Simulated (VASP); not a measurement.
Here is a VASP 6.6.1 calculation.

INCAR

```
PREC     = Accurate       # precision mode
ENCUT    = 520            # plane-wave cutoff, eV
EDIFF    = 1E-6           # SCF threshold, eV
ISMEAR   = 0              # smearing method
SIGMA    = 0.03           # smearing width, eV
LREAL    = F              # projectors in reciprocal space
LASPH    = T              # aspherical terms in the spheres
NELM     = 60             # most SCF steps
ALGO     = Normal         # electronic algorithm
ISIF     = 2              # what is computed and relaxed
LWAVE    = F              # write WAVECAR
LCHARG   = F              # write CHGCAR
GGA      = PE             # functional
NBANDS   = 26             # bands
```

Contents of KPOINTS:

```
Automatic mesh
0
Gamma
  7 7 4
```

Contents of POSCAR:

```
InAs
1.0
    4.3113997005      0.0000000000      0.0000000000
   -2.1556998503      3.7337816665      0.0000000000
    0.0000000000      0.0000000000      7.0887855800
In As
2 2
Direct
    0.3333333333      0.6666666667      0.0005881400
    0.6666666667      0.3333333333      0.5005881400
    0.3333333333      0.6666666667      0.3749118600
    0.6666666667      0.3333333333      0.8749118600
```

Potentials or basis: VASP PAW PBE potentials, release 64 (In_d, As).

Run with:

```bash
$ cat potpaw_PBE.64/In_d/POTCAR potpaw_PBE.64/As/POTCAR > POTCAR
$ mpirun -np 1 vasp_std > vasp.out
```

Problem. Predict the largest force.

Solution. 0.010 eV/Å.

Problem. Predict the pressure.

Solution. 2.0 GPa.

Problem. Estimate the band gap on the k mesh.

Solution. None (metal or under the smearing width).

Forces in eV/Å, atoms in the order of the input:
```
In   0.000  0.000  0.010
In   0.000  0.000  0.010
As   0.000  0.000 -0.010
As   0.000  0.000 -0.010
```

Caveat: this crystal is a semiconductor, whose small gap the functional closes, so the metal is an error of the method.

Cost: the PBE single point behind this (4 atoms in its input) needed 50 s of wall time on one MPI rank of Intel Xeon Platinum 8375C (Ice Lake). The host was shared, so the time is rough.
